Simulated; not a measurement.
# CsLiWO4: the cell at several levels of theory, part 2 of 2

Plane waves. Earlier steps stand in the parts before.

### 3 r2SCAN: cell and atoms

Start: the result of step 2.

File input.yaml:

```yaml
crystal:
  lattice:
    - [-2.9945589095, 2.9945589095, 4.2032659283]
    - [2.9945589095, -2.9945589095, 4.2032659283]
    - [2.9945589095, 2.9945589095, -4.2032659283]
  atoms:
    - { symbol: Cs, position: [0.0, 0.0, 0.0] }
    - { symbol: Li, position: [0.75, 0.25, 0.5] }
    - { symbol: W, position: [0.5, 0.5, 0.0] }
    - { symbol: O, position: [0.6139546287, 0.4381089962, 0.2975905236] }
    - { symbol: O, position: [0.1405184725, 0.3163641051, 0.7024094764] }
    - { symbol: O, position: [0.5618910038, 0.8594815275, 0.1758456326] }
    - { symbol: O, position: [0.6836358949, 0.3860453713, 0.8241543674] }
kpoints:
  mp_grid: { grid: [6, 6, 6] }
hamiltonian:
  xc: r2scan
scf:
  occupations: { method: fermi_dirac, width: 0.02 }
relax:
  f_tol: 0.005
  cell: {}
output:
  write_density: true
  write_potential: true
  elf: true
  volumetric_format: npy
```

On the command line:

```console
$ dft run input.yaml --threads 4 --pin off --max-ram 5529MiB --backend cpu --events-out ev --progress --plain --runs-dir out
```

Output:

```text
Warning: RAYON_NUM_THREADS=4 ignored (pool sized by the plan → 4); use --threads N
Engine: dft, aarch64-unknown-linux-gnu
Pseudopotentials: kind: paw
Pseudopotential: Cs, paw, valence charge 9, recommended cutoff 500 eV (meta_gga), Cs.paw
Pseudopotential: Li, paw, valence charge 3, recommended cutoff 500 eV (meta_gga), Li.paw
Pseudopotential: W, paw, valence charge 14, recommended cutoff 500 eV (meta_gga), W.paw
Pseudopotential: O, paw, valence charge 6, recommended cutoff 500 eV (meta_gga), O.paw
Functional definition: r2SCAN
  parameter k0 = 0.174
  parameter k1 = 0.065
  parameter a1 = 4.9479
  exchange = r2scan_x(k0 = k0, k1 = k1, a1 = a1)
  correlation = r2scan_c
Crystal: 7 atoms, lattice volume = 150.769 Å³
Basis set: ecut = 500 eV, 3823 PW (Γ), exchange–correlation on 180×180×180 points (64 copies of the dense FFT grid, shifted against one another)
Bands: 32, of which v1, the nominal top of the filled ones, is band 25 counted from 1 (24 counted from 0)
Symmetry: 4 space group operations
Space group: I-4 (ITA 82), of the structure as read, at distance tolerance 5.3e-5 Å
k-points: 36 of 216 (time reversal used)
Non-local potential: Cs, projectors of the file, l = 0: 3, l = 1: 2, l = 2: 2, l = 3: 2
Non-local potential: Li, projectors of the file, l = 0: 3, l = 1: 2, l = 2: 1
Non-local potential: W, projectors of the file, l = 0: 3, l = 1: 2, l = 2: 2, l = 3: 1
Non-local potential: O, projectors of the file, l = 0: 2, l = 1: 2, l = 2: 1
PAW form: soft (Blöchl's): semilocal exchange-correlation on the pseudo side does not see the compensation charge
PAW frozen core: Cs, regenerated for the run's functional (the file was generated under x = pbe(κ = 0.804, μ = 0.2195149727645171), c = pbe(β = 0.06672455060314922))
PAW frozen core: W, regenerated for the run's functional (the file was generated under x = pbe(κ = 0.804, μ = 0.2195149727645171), c = pbe(β = 0.06672455060314922))
PAW frozen core: O, regenerated for the run's functional (the file was generated under x = pbe(κ = 0.804, μ = 0.2195149727645171), c = pbe(β = 0.06672455060314922))
PAW one-centre angular grid: Cs, 302 points (default); XC on 160 Gauss nodes
PAW one-centre angular grid: Li, 302 points (default); XC on 327 of its mesh's 2665 points in the sphere
PAW one-centre angular grid: W, 590 points (default); XC on 160 Gauss nodes
PAW one-centre angular grid: O, 302 points (default); XC on 160 Gauss nodes
Initial density: superposition of atomic densities (neutral atoms: chi_scale 0, normalization atom), corrected by the library's trained network
Initial wavefunctions: pseudopotential atomic-orbital guess
Functional: x = r2scan, c = r2scan; τ floored in thin density (d = 2e-4 eV/Å³)
SCF iter   1: F=—  HF=-18569.140727 eV  |F-HF|=—  |Δ(HF+E_count)|=         —  Δρ=6.32e-3  dr2=7.83e-2  dr2_τ=3.65e-1  ethr=1.77e-3  ⟨swp⟩=7.2  Hψ=5521  notcnv=0
preconditioner: auto → Resta (q_TF=auto, 2.270 Å⁻¹)  ε∞=3.1  [insulator: Δε(μ)=5.339 eV  Ē_g=13.251 eV  σ=0.020 eV  W_gap=1.00  n_scr=26 (ndim 8)  ℏωp=19.1 eV  f_vac=0.196  D(μ)=0.00/eV (n_scr^D=0)  ε∞_Penn≈3.1]
SCF iter   2: F=—  HF=-18569.224770 eV  |F-HF|=—  |Δ(HF+E_count)|=   8.40e-2  Δρ=4.22e-3  dr2=1.21e-2  dr2_τ=6.51e-3  ethr=1.57e-4  ⟨swp⟩=3.0  Hψ=2399  notcnv=0  defer=36
SCF iter   3: F=—  HF=-18569.224028 eV  |F-HF|=—  |Δ(HF+E_count)|=   7.42e-4  Δρ=1.81e-3  dr2=4.13e-3  dr2_τ=3.10e-4  ethr=2.43e-5  ⟨swp⟩=2.0  Hψ=1957  notcnv=0  defer=36
SCF iter   4: F=—  HF=-18569.223678 eV  |F-HF|=—  |Δ(HF+E_count)|=   3.50e-4  Δρ=6.98e-4  dr2=5.30e-4  dr2_τ=4.71e-5  ethr=8.25e-6  ⟨swp⟩=3.0  Hψ=1891  notcnv=0  defer=36
SCF iter   5: F=—  HF=-18569.223746 eV  |F-HF|=—  |Δ(HF+E_count)|=   6.83e-5  Δρ=1.50e-4  dr2=3.59e-5  dr2_τ=2.30e-6  ethr=1.06e-6  ⟨swp⟩=2.0  Hψ=1758  notcnv=0  defer=36
SCF iter   6: F=—  HF=-18569.223875 eV  |F-HF|=—  |Δ(HF+E_count)|=   1.28e-4  Δρ=3.07e-5  dr2=2.32e-6  dr2_τ=8.63e-8  ethr=7.17e-8  ⟨swp⟩=2.0  Hψ=1914  notcnv=0  defer=36
SCF iter   7: F=—  HF=-18569.223878 eV  |F-HF|=—  |Δ(HF+E_count)|=   3.60e-6  Δρ=6.11e-6  dr2=1.17e-7  dr2_τ=6.56e-9  ethr=4.63e-9  ⟨swp⟩=2.0  Hψ=1657  notcnv=0  defer=36
SCF iter   8: F=-18569.223879 eV  HF=-18569.223879 eV  |F-HF|=2.26e-8  |Δ(HF+E_count)|=   3.85e-7  Δρ=1.58e-6  dr2=7.12e-9  dr2_τ=2.69e-10  ethr=2.00e-10  ⟨swp⟩=9.6  Hψ=7514  notcnv=0
SCF 1 converged in 8 iterations: F = -18569.223879 eV  dr2 = 7.12e-9
relax step   1: F+E_penalty+E_count = -18569.22387871 eV  Δ(F+E_penalty+E_count) = +0.000e0 eV  max|allowed force component| = 4.136e-1 eV/Å  Δτ_max = 0.0000 Å  P = -2.404 GPa  Ω = 150.769 Å³  (8 SCF iters, dr2 threshold 1.00e-7 eV, accepted)
Crystal: 7 atoms, lattice volume = 146.910 Å³
Basis set: ecut = 500 eV, 3711 PW (Γ), exchange–correlation on 180×180×180 points (64 copies of the dense FFT grid, shifted against one another)
Initial density: handed on by an earlier stage of this run
Initial wavefunctions: those handed on with the density
iter 1 solved again at ethr=1.82e-5 eV; its pass at ethr=3.10e-3 eV (dr2=9.11e-3 eV) is discarded
SCF iter   1: F=—  HF=-18569.237998 eV  |F-HF|=—  |Δ(HF+E_count)|=         —  Δρ=2.66e-3  dr2=8.91e-3  dr2_τ=5.11e-2  ethr=1.82e-5  ⟨swp⟩=2.0  Hψ=6459  notcnv=0
preconditioner: auto → Resta (q_TF=auto, 2.280 Å⁻¹)  ε∞=3.1  [insulator: Δε(μ)=5.352 eV  Ē_g=13.363 eV  σ=0.020 eV  W_gap=1.00  n_scr=26 (ndim 8)  ℏωp=19.4 eV  f_vac=0.190  D(μ)=0.00/eV (n_scr^D=0)  ε∞_Penn≈3.1]
SCF iter   2: F=—  HF=-18569.255421 eV  |F-HF|=—  |Δ(HF+E_count)|=   1.74e-2  Δρ=1.05e-3  dr2=1.38e-3  dr2_τ=2.42e-4  ethr=1.78e-5  ⟨swp⟩=3.1  Hψ=2342  notcnv=0
SCF iter   3: F=—  HF=-18569.255582 eV  |F-HF|=—  |Δ(HF+E_count)|=   1.61e-4  Δρ=4.76e-4  dr2=4.89e-4  dr2_τ=3.05e-5  ethr=2.76e-6  ⟨swp⟩=2.0  Hψ=1280  notcnv=0
SCF iter   4: F=—  HF=-18569.255765 eV  |F-HF|=—  |Δ(HF+E_count)|=   1.83e-4  Δρ=2.48e-4  dr2=1.20e-4  dr2_τ=1.60e-5  ethr=9.78e-7  ⟨swp⟩=2.0  Hψ=1579  notcnv=0
SCF iter   5: F=—  HF=-18569.255771 eV  |F-HF|=—  |Δ(HF+E_count)|=   5.73e-6  Δρ=6.96e-5  dr2=1.03e-5  dr2_τ=7.42e-7  ethr=2.40e-7  ⟨swp⟩=3.0  Hψ=1955  notcnv=0
SCF iter   6: F=-18569.255791 eV  HF=-18569.255789 eV  |F-HF|=1.89e-6  |Δ(HF+E_count)|=   1.89e-5  Δρ=1.31e-5  dr2=5.10e-7  dr2_τ=2.08e-8  ethr=1.40e-9  ⟨swp⟩=7.2  Hψ=8140  notcnv=0
SCF 2 converged in 6 iterations: F = -18569.255791 eV  dr2 = 5.10e-7
relax step   2: F+E_penalty+E_count = -18569.25579131 eV  Δ(F+E_penalty+E_count) = -3.191e-2 eV  max|allowed force component| = 1.067e-1 eV/Å  Δτ_max = 0.0110 Å  P = -0.243 GPa  Ω = 146.910 Å³  energy of the carried Pulay correction = +1.055e-3 eV  (6 SCF iters, dr2 threshold 7.00e-7 eV, accepted)
Crystal: 7 atoms, lattice volume = 144.626 Å³
Basis set: ecut = 500 eV, 3703 PW (Γ), exchange–correlation on 180×180×180 points (64 copies of the dense FFT grid, shifted against one another)
iter 1 solved again at ethr=6.81e-6 eV; its pass at ethr=3.10e-3 eV (dr2=3.40e-3 eV) is discarded
SCF iter   1: F=—  HF=-18569.257276 eV  |F-HF|=—  |Δ(HF+E_count)|=         —  Δρ=1.25e-3  dr2=3.39e-3  dr2_τ=2.48e-2  ethr=6.81e-6  ⟨swp⟩=1.3  Hψ=5696  notcnv=0
preconditioner: auto → Resta (q_TF=auto, 2.286 Å⁻¹)  ε∞=3.1  [insulator: Δε(μ)=5.325 eV  Ē_g=13.357 eV  σ=0.020 eV  W_gap=1.00  n_scr=26 (ndim 8)  ℏωp=19.5 eV  f_vac=0.189  D(μ)=0.00/eV (n_scr^D=0)  ε∞_Penn≈3.1]
SCF iter   2: F=—  HF=-18569.260953 eV  |F-HF|=—  |Δ(HF+E_count)|=   3.68e-3  Δρ=7.03e-4  dr2=6.45e-4  dr2_τ=1.47e-4  ethr=6.78e-6  ⟨swp⟩=2.0  Hψ=2268  notcnv=0
SCF iter   3: F=—  HF=-18569.261024 eV  |F-HF|=—  |Δ(HF+E_count)|=   7.07e-5  Δρ=3.05e-4  dr2=2.41e-4  dr2_τ=1.69e-5  ethr=1.29e-6  ⟨swp⟩=2.2  Hψ=1600  notcnv=0
SCF iter   4: F=—  HF=-18569.261031 eV  |F-HF|=—  |Δ(HF+E_count)|=   7.39e-6  Δρ=1.08e-4  dr2=2.75e-5  dr2_τ=9.29e-7  ethr=4.82e-7  ⟨swp⟩=2.1  Hψ=1579  notcnv=0
SCF iter   5: F=—  HF=-18569.261045 eV  |F-HF|=—  |Δ(HF+E_count)|=   1.35e-5  Δρ=6.32e-5  dr2=1.34e-5  dr2_τ=7.37e-7  ethr=5.49e-8  ⟨swp⟩=2.0  Hψ=1589  notcnv=0
SCF iter   6: F=—  HF=-18569.261046 eV  |F-HF|=—  |Δ(HF+E_count)|=   1.17e-6  Δρ=2.17e-5  dr2=1.35e-6  dr2_τ=5.22e-8  ethr=2.69e-8  ⟨swp⟩=2.1  Hψ=1673  notcnv=0
SCF iter   7: F=-18569.261047 eV  HF=-18569.261047 eV  |F-HF|=5.31e-8  |Δ(HF+E_count)|=   9.91e-7  Δρ=7.71e-6  dr2=1.77e-7  dr2_τ=2.75e-9  ethr=1.40e-9  ⟨swp⟩=9.9  Hψ=7718  notcnv=0
SCF 3 converged in 7 iterations: F = -18569.261047 eV  dr2 = 1.77e-7
relax step   3: F+E_penalty+E_count = -18569.26104676 eV  Δ(F+E_penalty+E_count) = -5.255e-3 eV  max|allowed force component| = 2.089e-2 eV/Å  Δτ_max = 0.0106 Å  P = +0.053 GPa  Ω = 144.626 Å³  energy of the carried Pulay correction = +1.692e-3 eV  (7 SCF iters, dr2 threshold 7.00e-7 eV, accepted)
[... 11 lines left out ...]
relax step   4: F+E_penalty+E_count = -18569.26122628 eV  Δ(F+E_penalty+E_count) = -1.795e-4 eV  max|allowed force component| = 3.862e-3 eV/Å  Δτ_max = 0.0027 Å  P = +0.014 GPa  Ω = 144.511 Å³  energy of the carried Pulay correction = +1.725e-3 eV  (6 SCF iters, dr2 threshold 2.73e-8 eV, accepted)
[... 13 lines left out ...]
relax step   5: F+E_penalty+E_count = -18569.26139155 eV  Δ(F+E_penalty+E_count) = -1.653e-4 eV  max|allowed force component| = 7.971e-3 eV/Å  Δτ_max = 0.0058 Å  P = -0.009 GPa  Ω = 144.376 Å³  energy of the carried Pulay correction = +1.763e-3 eV  (9 SCF iters, accepted)
[... 11 lines left out ...]
relax step   6: F+E_penalty+E_count = -18569.26143185 eV  Δ(F+E_penalty+E_count) = -4.030e-5 eV  max|allowed force component| = 5.830e-4 eV/Å  Δτ_max = 0.0036 Å  P = -0.001 GPa  Ω = 144.331 Å³  energy of the carried Pulay correction = +1.776e-3 eV  (7 SCF iters, dr2 threshold 3.97e-9 eV, accepted)
Initial wavefunctions: pseudopotential atomic-orbital guess (no wavefunctions were taken with the density)
iter 1 solved again at ethr=1.17e-7 eV; its pass at ethr=3.10e-3 eV (dr2=5.85e-5 eV) is discarded
SCF iter   1: F=—  HF=-18569.259373 eV  |F-HF|=—  |Δ(HF+E_count)|=         —  Δρ=1.07e-4  dr2=1.63e-6  dr2_τ=1.13e-5  ethr=1.17e-7  ⟨swp⟩=4.0  Hψ=8661  notcnv=0
preconditioner: auto → Resta (q_TF=auto, 2.286 Å⁻¹)  ε∞=3.2  [insulator: Δε(μ)=5.319 eV  Ē_g=13.326 eV  σ=0.020 eV  W_gap=1.00  n_scr=26 (ndim 8)  ℏωp=19.5 eV  f_vac=0.189  D(μ)=0.00/eV (n_scr^D=0)  ε∞_Penn≈3.2]
SCF iter   2: F=—  HF=-18569.259471 eV  |F-HF|=—  |Δ(HF+E_count)|=   9.82e-5  Δρ=5.53e-5  dr2=4.79e-7  dr2_τ=5.58e-7  ethr=3.26e-9  ⟨swp⟩=2.9  Hψ=2088  notcnv=0
SCF iter   3: F=—  HF=-18569.259472 eV  |F-HF|=—  |Δ(HF+E_count)|=   1.01e-6  Δρ=1.54e-5  dr2=3.11e-7  dr2_τ=5.83e-8  ethr=9.58e-10  ⟨swp⟩=2.0  Hψ=1836  notcnv=0
SCF iter   4: F=—  HF=-18569.259472 eV  |F-HF|=—  |Δ(HF+E_count)|=   5.50e-8  Δρ=1.51e-6  dr2=1.13e-9  dr2_τ=4.17e-10  ethr=6.22e-10  ⟨swp⟩=2.0  Hψ=1472  notcnv=0
SCF iter   5: F=—  HF=-18569.259472 eV  |F-HF|=—  |Δ(HF+E_count)|=   1.81e-9  Δρ=4.26e-7  dr2=8.01e-11  dr2_τ=3.21e-11  ethr=2.26e-12  ⟨swp⟩=2.0  Hψ=1978  notcnv=0
SCF iter   6: F=-18569.259472 eV  HF=-18569.259472 eV  |F-HF|=7.28e-12  |Δ(HF+E_count)|=  1.16e-10  Δρ=9.90e-8  dr2=9.29e-12  dr2_τ=1.34e-12  ethr=1.00e-12  ⟨swp⟩=6.1  Hψ=5489  notcnv=0
SCF 7 converged in 6 iterations: F = -18569.259472 eV  dr2 = 9.29e-12
relax step   7: F+E_penalty+E_count = -18569.25947184 eV  Δ(F+E_penalty+E_count) = +1.960e-3 eV  max|allowed force component| = 8.199e-4 eV/Å  Δτ_max = 0.0000 Å  P = +0.010 GPa  Ω = 144.331 Å³  stress off target by 1.13e-2 GPa  SCF on the basis re-selected at this cell (its energy is not comparable with the rows above)  (6 SCF iters)
basis re-selected at this cell: Δ(F+E_penalty+E_count) = +1.960e-3 eV, ΔP = +0.010 GPa vs the last step (what re-selecting the basis moved, of the pressure what is left beyond the Pulay correction that the steps carried, after the strain that the cell walked since its last selection, with what the two solves' SCF thresholds leave and, on support functions, any second-order correction that the steps lacked; it is no measure of the basis error at this ecutwfc). This SCF's stress stands 1.13e-2 GPa from its target on what of the cell is left free (relax.cell.stress_tol is 5.00e-2 GPa) and its largest allowed force component is 8.20e-4 eV/Å (relax.f_tol is 5.00e-3 eV/Å): within both
SCF converged after 6 iterations
Free energy (F): -18569.259472 eV
Harris-Foulkes:  -18569.259472 eV  (|F-HF|=7.28e-12)
Internal energy: -18569.259472 eV  (E = F + TS)
E sigma→0 (E₀):  -18569.259472 eV
Fermi energy:    4.617092 eV
--- Per-component energies (eV) ---
  E_band       = -617.483274
  E_kinetic    = 1316.235217
  E_local      = -4466.281683  (includes V_loc(G=0)·N_el)
  E_nonlocal   = 185.991185
  E_hartree    = 1723.457200
  E_xc         = -714.418891
  E_vxc        = -835.440956  (∫ρ·V_xc dr)
  E_paw        = -14347.160776  (= ΣΔE_a)
  E_vpaw       = -314.903623  (= ΣTr[D̂ρ^β])
  E_aug_tail   = 0.003991  (compensation charges beyond the density's cutoff)
  E_vtau       = 49.998245  (kinetic-family band-sum trace: ∫τ·v_τ [+ j·A + Jᵃ·Aᵃ] dr)
  E_ewald      = -2266.419883
  E_core_change = -0.665833  (= ΣΔE_core)
  E_smearing   = -0.000000  (= −TS)
  E_closure    = -0.000000  (closes the sum)
  Σ components = -18569.259472   (vs F -18569.259472, Δ=0.00e0)
--- Forces (eV/Å), atoms counted from 1 ---
  atom   1  Cs     0.00000000    -0.00000000     0.00000000
  atom   2  Li    -0.00000000     0.00000000     0.00000000
  atom   3  W     -0.00000000     0.00000000     0.00000000
  atom   4  O      0.00081992     0.00044806    -0.00040111
  atom   5  O     -0.00081992    -0.00044806    -0.00040111
  atom   6  O      0.00044806    -0.00081992     0.00040111
  atom   7  O     -0.00044806     0.00081992     0.00040111
  max |Σ_I F_I| component: 8.33e-17 eV/Å
--- Stress (GPa, compression-positive) ---
        0.009026      -0.000014       0.000000
        0.000014       0.009026       0.000000
        0.000000       0.000000       0.011296
  P = ⅓ Tr σ = 0.0098 GPa (0.098 kbar)
--- Band table (eV; the first three rows and the last of 36) ---
  k-point 0: bands = ["-72.6645", "-40.7640", "-36.5050", "-36.5049", "-36.5049", "-17.3652", "-15.2204", "-14.5779", "-14.5779", "-14.5507", "-3.8860", "-3.8860", "-3.8791", "-1.1126", "-1.0576", "-1.0129", "-1.0129", "-0.9451", "-0.7071", "0.7214", "0.7214", "0.8244", "1.8391", "1.9339", "1.9339", "7.2532", "7.7833", "7.8980", "9.4463", "9.4463", "9.6011", "10.5267"]
  k-point 1: bands = ["-72.6645", "-40.7640", "-36.5050", "-36.5049", "-36.5049", "-17.3580", "-15.2147", "-14.5962", "-14.5761", "-14.5500", "-3.9139", "-3.8953", "-3.8647", "-1.2484", "-1.0727", "-1.0537", "-0.9946", "-0.9682", "-0.5382", "0.6345", "0.8928", "0.9681", "1.7877", "1.8309", "1.9036", "7.5822", "7.8788", "7.9492", "9.3242", "9.4988", "9.5700", "10.5872"]
  k-point 2: bands = ["-72.6645", "-40.7640", "-36.5050", "-36.5050", "-36.5050", "-17.3456", "-15.1908", "-14.6428", "-14.5728", "-14.5487", "-3.9403", "-3.9147", "-3.8827", "-1.3762", "-1.1896", "-1.1031", "-0.9874", "-0.9014", "-0.3538", "0.6251", "1.1941", "1.2240", "1.6038", "1.7024", "1.8108", "7.7142", "8.0228", "8.5395", "9.1960", "9.3863", "9.6312", "10.9206"]
  k-point 35: bands = ["-72.6645", "-40.7640", "-36.5051", "-36.5050", "-36.5050", "-17.3361", "-15.1427", "-14.6749", "-14.5770", "-14.5770", "-3.9290", "-3.9104", "-3.9104", "-1.4410", "-1.2493", "-1.2493", "-1.1214", "-0.8540", "-0.1787", "0.9104", "1.4082", "1.4082", "1.4437", "1.6553", "1.6553", "7.5947", "7.9988", "8.9512", "9.2869", "9.4190", "9.4190", "10.4249"]
--- Relaxed structure (6 steps of the walk, 6 accepted, 1 SCFs on fresh bases) ---
  F+E_penalty+E_count = -18569.25947184 eV   max|allowed force component| = 8.199e-4 eV/Å   (the final SCF, on the basis selected at the relaxed cell)
  cell:  # Å, volume = 144.3306 Å³
    - [-2.9604785415481047, 2.9604785415481047, 4.116941696173554]
    - [2.9604785415481047, -2.9604785415481047, 4.116941696173554]
    - [2.9604785415481047, 2.9604785415481047, -4.116941696173554]
  atoms:
    - { symbol: Cs, position: [-4.5591075859569555e-17, 2.18722167964953e-17, 5.689473216384947e-20] }
    - { symbol: Li, position: [0.75, 0.25000000000000006, 0.5] }
    - { symbol: W, position: [0.5, 0.5, 5.689473216384543e-20] }
    - { symbol: O, position: [0.611932678922882, 0.44038622662710225, 0.3013946809853847] }
    - { symbol: O, position: [0.1389915456417174, 0.31053799793749726, 0.6986053190146153] }
    - { symbol: O, position: [0.5596137733728981, 0.8610084543582828, 0.1715464522957798] }
    - { symbol: O, position: [0.6894620020625027, 0.38806732107711817, 0.8284535477042202] }
```

Wall time 48 s (4 threads of Arm Neoverse V2, shared host); peak memory 0.88 GiB.

Ionic steps:

```
step  energy change (meV/atom)  largest force (eV/Å)  pressure (GPa)  volume (Å³/atom)
   1                       0.0                0.4136           -2.40            21.538
   2                      -4.6                0.1067           -0.24            20.987
   3                      -5.3                0.0209            0.05            20.661
   4                      -5.3                0.0039            0.01            20.644
   5                      -5.4                0.0080           -0.01            20.625
   6                      -5.4                0.0006            0.00            20.619
   7                      -5.1                0.0008            0.01            20.619
```

Step 7 solves the same cell on a plane-wave basis chosen anew, so the energy can jump there without a move.

The table lists every geometry solved, with passes on a fresh basis, whose energies don't compare exactly with the rows above.

```
                       before   after   change
                a (Å)   5.989   5.921  -1.14 %
                c (Å)   8.407   8.234  -2.05 %
     volume (Å³/atom)  21.538  20.619  -4.27 %
shortest distance (Å)   1.791   1.778  -0.76 %
          space group     I-4     I-4     same
```

### 4 Results

What follows sums up all 2 parts.

```
 level  a (Å)  c (Å)  volume (Å³/atom)  space group  SCF geometries
   PBE  5.989  8.407            21.538          I-4              11
r2SCAN  5.921  8.234            20.619          I-4               7
```

In words: The first relaxation changed the volume by -4.9 % from the start. r2SCAN gives the smallest cell and PBE the largest; they differ by 4.5 % in volume, a mean of 1.5 % in length.
